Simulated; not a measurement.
# GePd: field gradients at two levels of theory

Cell: a COD entry, its atoms then relaxed with PBE in this cell.

Space group Pnma (No. 62); a = 5.7820, b = 3.4810, c = 6.2590 Å.

```csv
site,Wyckoff,site symmetry,x,y,z
Ge,4c,.m.,0.8171,0.7500,0.5754
Pd,4c,.m.,0.9935,0.7500,0.1886
```

One atom of each set is listed.

First run. Level of theory: DFT, PBE, plane waves and PAW, scalar-relativistic, 420 eV cutoff, Γ-centred 8×13×8 k-points, Fermi–Dirac smearing 0.05 eV.

```tsv
site	V_zz (10²¹ V/m²)	η
Ge	-6.10	0.17
Pd	1.91	0.84
```

Second run. The same atoms and settings, except that the functional is r2SCAN and the cutoff is 500 eV.

Q: Given the first result, estimate the second.

A: 

```
site   V_zz     η  change of V_zz
  Ge  -6.35  0.16           -0.25
  Pd   2.30  0.67           +0.39
```

The largest change of V_zz is on Pd, from 1.91 to 2.30. In per cent, |V_zz| changes by +4 on Ge (all sites that start above 2). Where |V_zz| stays above 0.1, η moves most on Pd, from 0.84 to 0.67.

The run finds no gap above 0.1 eV (a metal, or nearly one), so the gradients can move by 10 % or more with the k-mesh. Without spin–orbit coupling (the program notes it for Pd) the gradients can shift by some per cent, and by up to a factor of two, as the program warns. With these PAW files V_zz is typically within 2 to 3 % of all-electron values, but misses above 10 % occur on Pd.
For the first run: At this cell the PBE pressure is 7 GPa, so with PBE the cell would grow if it were relaxed.

Timing: of two timed runs behind this (inputs of 8 atoms), the shorter took 3.2 min of wall time and the longer 5 min, on one thread of Intel Xeon Platinum 8488C (Sapphire Rapids). Launch command: `dft run input.yaml --threads 1 --pin off --max-ram 3072MiB --backend cpu --events-out ev --progress --plain --runs-dir out`. The hosts were shared, so the times are rough. The program was a development build.
